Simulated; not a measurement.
RbCNO (Ima2) from a database structure at its r2SCAN geometry, run at 2 levels of theory. Non-magnetic throughout; all numbers are computed.

The PBE+SOC input:
```yaml
crystal:
  lattice:
    - [-3.6929065838, 3.1210592704, 3.1524471108]
    - [3.6929065838, -3.1210592704, 3.1524471108]
    - [3.6929065838, 3.1210592704, -3.1524471108]
  atoms:
    - { symbol: Rb, position: [0.2484309953, 0.2484309953, 0.0] }
    - { symbol: Rb, position: [0.2484309953, 0.7484309953, 0.5] }
    - { symbol: C, position: [0.7502545063, 0.001409681, 0.2488448252] }
    - { symbol: C, position: [0.7525648558, 0.501409681, 0.7511551748] }
    - { symbol: "N", position: [0.7528597679, 0.1365237795, 0.1163359884] }
    - { symbol: "N", position: [0.0201877911, 0.6365237795, 0.8836640116] }
    - { symbol: O, position: [0.7494340219, 0.8636345442, 0.3857994777] }
    - { symbol: O, position: [0.4778350666, 0.3636345442, 0.6142005223] }
kpoints:
  mp_grid: { grid: [6, 6, 6] }
  band_path:
    path:
      - [0.0, 0.0, 0.0]
      - [-0.5, 0.5, 0.5]
      - [-0.4285695472, 0.4285695472, 0.5714304528]
      - [0.4285695472, -0.4285695472, 0.4285695472]
      - [0.4321792808, 0.4321792808, -0.4321792808]
      - [-0.4321792808, 0.5678207192, 0.4321792808]
      - [0.0, 0.5, 0.0]
      - [0.25, 0.25, 0.25]
      - [0.5, 0.0, 0.0]
    npoints: 1
hamiltonian:
  xc: pbe
scf:
  occupations: { method: fixed }
  n_extra_bands: 12
magnetization:
  noncollinear: true
  spin_orbit: true
output:
  forces: true
  stress: true
  eigenvalues: true
```

Main results, then, where recorded, the levels near the gap in eV from the Fermi energy (columns number the bands from 0), one row a point of the path (Γ, X, U₂, Y₀, Λ₀, G₂, R, W, S):
```
Crystal: 8 atoms, lattice volume = 145.338 Å³
Symmetry: 4 space group operations + 4 with time reversal
Magnetic group: BNS 46.242 (UNI 340)
```
```
Basis set: ecut = 420 eV, 2865 PW (Γ)
k-points: 46 of 216 (time reversal used)
SCF converged after 10 iterations
Free energy (F): -8943.335475 eV
Fermi energy:    2.274091 eV
--- Forces (eV/Å), atoms counted from 1 ---
  atom   1  Rb      0.00000      0.00000    -0.01470
  atom   2  Rb      0.00000      0.00000    -0.01470
  atom   3  C       0.00000      0.10992    -0.12333
  atom   4  C       0.00000    -0.10992    -0.12333
  atom   5  N       0.00000    -0.54945      0.56439
  atom   6  N       0.00000      0.54945      0.56439
  atom   7  O       0.00000      0.41984    -0.42635
  atom   8  O       0.00000    -0.41984    -0.42635
--- Stress (GPa, compression-positive) ---
        1.363226       0.000000       0.000000
        0.000000       3.116443       0.000000
        0.000000       0.000000       3.180224
  P = ⅓ Tr σ = 2.5533 GPa (25.533 kbar)
```
```tsv
band_40	band_41	band_42	band_43	band_44	band_45	band_46	band_47	band_48	band_49	band_50	band_51	band_52	band_53
-0.288	-0.288	-0.263	-0.263	-0.159	-0.159	-0.083	-0.083	4.754	4.754	7.150	7.150	7.332	7.332
-0.799	-0.799	-0.301	-0.301	-0.179	-0.179	0.000	0.000	6.104	6.104	6.266	6.266	6.881	6.881
-0.739	-0.737	-0.310	-0.309	-0.192	-0.189	-0.042	-0.042	6.191	6.191	6.310	6.311	6.755	6.758
-0.739	-0.737	-0.310	-0.309	-0.192	-0.189	-0.042	-0.042	6.191	6.191	6.310	6.311	6.755	6.758
-0.742	-0.742	-0.322	-0.322	-0.176	-0.176	-0.038	-0.038	6.186	6.186	6.302	6.302	6.867	6.867
-0.742	-0.742	-0.322	-0.322	-0.176	-0.176	-0.038	-0.038	6.186	6.186	6.302	6.302	6.867	6.867
-0.357	-0.357	-0.357	-0.357	-0.224	-0.224	-0.223	-0.223	6.724	6.724	6.728	6.728	7.070	7.070
-0.390	-0.390	-0.377	-0.377	-0.256	-0.256	-0.242	-0.242	6.947	6.947	6.964	6.964	7.097	7.097
-0.512	-0.512	-0.431	-0.431	-0.211	-0.211	-0.136	-0.136	6.286	6.286	6.720	6.720	7.155	7.155
```

PBE+SOC gives an indirect gap of 4.75 eV, from X to Γ; the least direct gap is 4.84 eV at Γ.

Task: In the first input these blocks are replaced (the band path and keys that only write files left aside):
```yaml
kpoints:
  mp_grid: { grid: [4, 4, 4] }
hamiltonian:
  xc: hse06
scf:
  occupations: { method: fixed }
  n_extra_bands: 6
```
(magnetization left out)
What comes out?

Result:
```
Basis set: ecut = 420 eV, 2865 PW (Γ)
k-points: 18 of 64 (time reversal used)
Exchange kernel: α = 0.2500, screened, ω = 0.2079 Å⁻¹, Wigner–Seitz truncation, v(0) = 1046.5327 eV·Å³, q-mesh 4×4×4
hybrid outer 1: dexx = +1.602e-2 eV, tail = 3.89e-5 eV
hybrid outer 2: dexx = +6.111e-7 eV, tail = 2.03e-8 eV, Δε = 2.38e-3 eV, ΔF = 1.61e-2 eV/Å
hybrid outer 3: dexx = +4.625e-10 eV, tail = 3.17e-10 eV, Δε = 4.32e-5 eV, ΔF = 3.48e-4 eV/Å
hybrid SCF converged: 3 outer / 14 inner (+2 warm-up)
Free energy (F): -8946.383770 eV
Fermi energy:    1.269295 eV
--- Forces (eV/Å), atoms counted from 1 ---
  atom   1  Rb      0.00000      0.00000    -0.01213
  atom   2  Rb      0.00000      0.00000    -0.01213
  atom   3  C       0.00000    -0.18660      0.19031
  atom   4  C       0.00000      0.18660      0.19031
  atom   5  N       0.00000      0.46058    -0.48051
  atom   6  N       0.00000    -0.46058    -0.48051
  atom   7  O       0.00000    -0.29817      0.30229
  atom   8  O       0.00000      0.29817      0.30229
--- Stress (GPa, compression-positive) ---
        0.933372       0.000000       0.000000
        0.000000      -0.513506       0.000000
        0.000000       0.000000      -0.621861
  P = ⅓ Tr σ = -0.0673 GPa (-0.673 kbar)
```
```tsv
band_20	band_21	band_22	band_23	band_24	band_25	band_26
-0.296	-0.286	-0.156	-0.085	6.158	8.625	9.037
-0.827	-0.323	-0.176	0.000	7.613	7.686	8.504
-0.765	-0.330	-0.188	-0.044	7.708	7.734	8.368
-0.765	-0.330	-0.188	-0.044	7.708	7.734	8.368
-0.769	-0.344	-0.172	-0.039	7.704	7.725	8.485
-0.769	-0.344	-0.172	-0.039	7.704	7.725	8.485
-0.371	-0.371	-0.233	-0.233	8.255	8.255	8.649
-0.401	-0.401	-0.256	-0.256	8.537	8.537	8.721
-0.524	-0.451	-0.214	-0.147	7.815	8.184	8.777
```
The HSE06 gap is indirect, 6.16 eV (X to Γ), below the direct gap of 6.24 eV at Γ. The mean stress is close to zero (-0.1 GPa). (The program warns that its thresholds are loose for a hybrid's stress.)

Small level splittings and stresses of the hybrids carry the error of their coarser meshes.

Totals of different functionals, or with and without spin-orbit coupling, can't be compared.

Only the levels marked +SOC include spin-orbit coupling.

Timing: 5 timed runs behind this (inputs of 8 atoms) took 3.9 to 52 s of wall time each (median 18 s), on 4 threads of AMD EPYC 9R45 (Zen 5). For example: PBE band structure, 3.9 s; PBE relaxation, 18 s; r2SCAN relaxation, 24 s; HSE06 single point, 52 s. Launch command: `dft run input.yaml --threads 4 --pin off --max-ram 5529MiB --backend cpu --events-out ev --progress --plain --runs-dir out`. This isn't a like-for-like benchmark. The hosts were shared, and the program was a development build.
